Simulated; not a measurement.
Input and command of a calculation (plane waves; scalar-relativistic PAW potentials unless the input names others):

```yaml
crystal:
  lattice:
    - [4.7000002608, 0.0, 0.0]
    - [-2.3500001304, 4.0703196236, 0.0]
    - [0.0, 0.0, 7.83]
  atoms:
    - { symbol: Sr, position: [0.0, 0.0, 0.0] }
    - { symbol: Mg, position: [0.3333333333, 0.6666666667, 0.6286] }
    - { symbol: Mg, position: [0.6666666667, 0.3333333333, 0.3714] }
    - { symbol: Sb, position: [0.3333333333, 0.6666666667, 0.2571] }
    - { symbol: Sb, position: [0.6666666667, 0.3333333333, 0.7429] }
basis:
  ecutwfc: 420
kpoints:
  mp_grid: { grid: [1, 1, 1] }
hamiltonian:
  xc: pbe
scf:
  occupations: { method: gaussian, width: 0.02 }
  max_iter: 75
output:
  forces: true
  eigenvalues: true
  stress: true
relax:
  adjacent_minimum: "off"
  f_tol: 0.005
  max_steps: 80
  cell: { stress_tol: 0.05 }
```

```bash
dft run input.yaml --threads 4 --pin off --max-ram 9216MiB --backend cpu --events-out ev --progress --plain --runs-dir out
```

Abridged log:
```
Basis set: ecut = 420 eV, 2949 PW (Γ), exchange–correlation on 64×64×108 points (8 copies of the dense FFT grid, shifted against one another)
Bands: 36, of which v1, the nominal top of the filled ones, is band 30 counted from 1 (29 counted from 0)
Symmetry: 12 space group operations
k-points: 1
SCF iter   1: F=—  HF=-20353.975914 eV  |F-HF|=—  |Δ(HF+E_count)|=         —  Δρ=2.32e-2  dr2=1.90e0  ethr=1.77e-3  ⟨swp⟩=8.0  Hψ=169  notcnv=0
SCF iter   2: F=—  HF=-20353.661411 eV  |F-HF|=—  |Δ(HF+E_count)|=   3.15e-1  Δρ=1.41e-2  dr2=6.75e-1  ethr=1.77e-3  ⟨swp⟩=3.0  Hψ=55  notcnv=0  defer=1
SCF iter   3: F=—  HF=-20353.624741 eV  |F-HF|=—  |Δ(HF+E_count)|=   3.67e-2  Δρ=3.60e-3  dr2=2.88e-2  ethr=1.13e-3  ⟨swp⟩=3.0  Hψ=53  notcnv=0  defer=1
SCF iter   4: F=—  HF=-20353.640859 eV  |F-HF|=—  |Δ(HF+E_count)|=   1.61e-2  Δρ=1.19e-3  dr2=3.77e-3  ethr=4.81e-5  ⟨swp⟩=3.0  Hψ=67  notcnv=0  defer=1
SCF iter   5: F=—  HF=-20353.644038 eV  |F-HF|=—  |Δ(HF+E_count)|=   3.18e-3  Δρ=2.76e-4  dr2=2.15e-4  ethr=6.28e-6  ⟨swp⟩=2.0  Hψ=48  notcnv=0  defer=1
SCF iter   6: F=—  HF=-20353.644260 eV  |F-HF|=—  |Δ(HF+E_count)|=   2.23e-4  Δρ=1.20e-4  dr2=3.86e-5  ethr=3.58e-7  ⟨swp⟩=2.0  Hψ=66  notcnv=0  defer=1
SCF iter   7: F=—  HF=-20353.644292 eV  |F-HF|=—  |Δ(HF+E_count)|=   3.12e-5  Δρ=4.75e-5  dr2=7.88e-6  ethr=6.43e-8  ⟨swp⟩=2.0  Hψ=64  notcnv=0  defer=1
SCF iter   8: F=—  HF=-20353.644298 eV  |F-HF|=—  |Δ(HF+E_count)|=   6.10e-6  Δρ=1.53e-5  dr2=7.33e-7  ethr=1.31e-8  ⟨swp⟩=2.0  Hψ=43  notcnv=0  defer=1
   ...
SCF iter   4: F=—  HF=-20358.618766 eV  |F-HF|=—  |Δ(HF+E_count)|=   1.81e-7  Δρ=5.14e-6  dr2=7.76e-8  ethr=1.65e-9  ⟨swp⟩=2.0  Hψ=57  notcnv=0
SCF iter   5: F=-20358.618766 eV  HF=-20358.618766 eV  |F-HF|=1.77e-9  |Δ(HF+E_count)|=   1.40e-8  Δρ=1.39e-6  dr2=5.78e-9  ethr=3.90e-11  ⟨swp⟩=7.0  Hψ=163  notcnv=0
SCF 22 converged in 5 iterations: F = -20358.618766 eV  dr2 = 5.78e-9
relax step  22: F+E_penalty+E_count = -20358.61876619 eV  Δ(F+E_penalty+E_count) = -2.038e-4 eV  max|allowed force component| = 5.441e-4 eV/Å  Δτ_max = 0.0016 Å  P = -0.005 GPa  Ω = 161.404 Å³  energy of the carried Pulay correction = -1.148e-3 eV  (5 SCF iters, dr2 threshold 2.34e-8 eV, accepted)
Basis set: ecut = 420 eV, 3143 PW (Γ), exchange–correlation on 90×90×72 points (8 copies of the dense FFT grid, shifted against one another)
SCF iter   1: F=—  HF=-20358.619721 eV  |F-HF|=—  |Δ(HF+E_count)|=         —  Δρ=6.18e-5  dr2=5.78e-7  ethr=5.78e-7  ⟨swp⟩=4.0  Hψ=265  notcnv=0
SCF iter   2: F=—  HF=-20358.619686 eV  |F-HF|=—  |Δ(HF+E_count)|=   3.56e-5  Δρ=3.08e-5  dr2=1.12e-7  ethr=9.63e-10  ⟨swp⟩=3.0  Hψ=87  notcnv=0
SCF iter   3: F=—  HF=-20358.619697 eV  |F-HF|=—  |Δ(HF+E_count)|=   1.09e-5  Δρ=8.39e-6  dr2=1.35e-8  ethr=1.87e-10  ⟨swp⟩=2.0  Hψ=64  notcnv=0
SCF iter   4: F=—  HF=-20358.619697 eV  |F-HF|=—  |Δ(HF+E_count)|=   7.66e-7  Δρ=6.91e-7  dr2=7.56e-10  ethr=2.24e-11  ⟨swp⟩=3.0  Hψ=66  notcnv=0
SCF iter   5: F=—  HF=-20358.619697 eV  |F-HF|=—  |Δ(HF+E_count)|=  4.15e-10  Δρ=1.97e-7  dr2=1.63e-10  ethr=1.26e-12  ⟨swp⟩=2.0  Hψ=42  notcnv=0
SCF iter   6: F=-20358.619697 eV  HF=-20358.619697 eV  |F-HF|=3.64e-12  |Δ(HF+E_count)|=  3.27e-11  Δρ=6.38e-8  dr2=2.15e-11  ethr=1.00e-12  ⟨swp⟩=5.0  Hψ=143  notcnv=0
SCF 23 converged in 6 iterations: F = -20358.619697 eV  dr2 = 2.15e-11
SCF converged after 6 iterations
Free energy (F): -20358.619697 eV
Harris-Foulkes:  -20358.619697 eV  (|F-HF|=3.64e-12)
Internal energy: -20358.619697 eV  (E = F + TS)
E sigma→0 (E₀):  -20358.619697 eV
Fermi energy:    6.505425 eV
--- Forces (eV/Å), atoms counted from 1 ---
  atom   1  Sr     0.00000000     0.00000000     0.00000000
  atom   2  Mg     0.00000000     0.00000000     0.00052612
  atom   3  Mg     0.00000000     0.00000000    -0.00052612
  atom   4  Sb     0.00000000     0.00000000     0.00028692
  atom   5  Sb     0.00000000     0.00000000    -0.00028692
--- Stress (GPa, compression-positive) ---
       -0.014884       0.000000       0.000000
        0.000000      -0.014884       0.000000
        0.000000       0.000000      -0.000299
  P = ⅓ Tr σ = -0.0100 GPa (-0.100 kbar)
--- Relaxed structure (21 steps of the walk, 19 accepted, 2 SCFs on fresh bases) ---
  F+E_penalty+E_count = -20358.61969749 eV   max|allowed force component| = 5.261e-4 eV/Å   (the final SCF, on the basis selected at the relaxed cell)
  cell:  # Å, volume = 161.4037 Å³
    - [5.99179815, 0.0, 0.0]
    - [-2.99589907, 5.18904941, 0.0]
    - [0.0, 0.0, 5.19120827]
  atoms:
    - { symbol: Sr, position: [0.0, 0.0, 0.0] }
    - { symbol: Mg, position: [0.33333333, 0.66666666, 0.85607752] }
    - { symbol: Mg, position: [0.66666666, 0.33333333, 0.14392247] }
    - { symbol: Sb, position: [0.33333333, 0.66666666, 0.36270193] }
    - { symbol: Sb, position: [0.66666666, 0.33333333, 0.63729806] }
```

**Question.** Find the fault.

**Answer.** The fault is one k-point for a small cell (kpoints.mp_grid.grid: [9, 9, 4] → [1, 1, 1], the first being the value of the sound run). Setting it back cures it. The run converged all the same, with an energy at zero smearing 1.2 eV/atom above the reference's, a relaxed volume of 32.28 Å³/atom, pressure -0.01 GPa, largest force 0.001 eV/Å, gap on the mesh 0.36 eV, so convergence alone doesn't show that an input is right. A reference run from the same start on usual settings converged, and the end of its own relaxation has a relaxed volume of 30.75 Å³/atom, pressure 0.01 GPa, largest force 0.003 eV/Å, gap on the mesh 1.04 eV.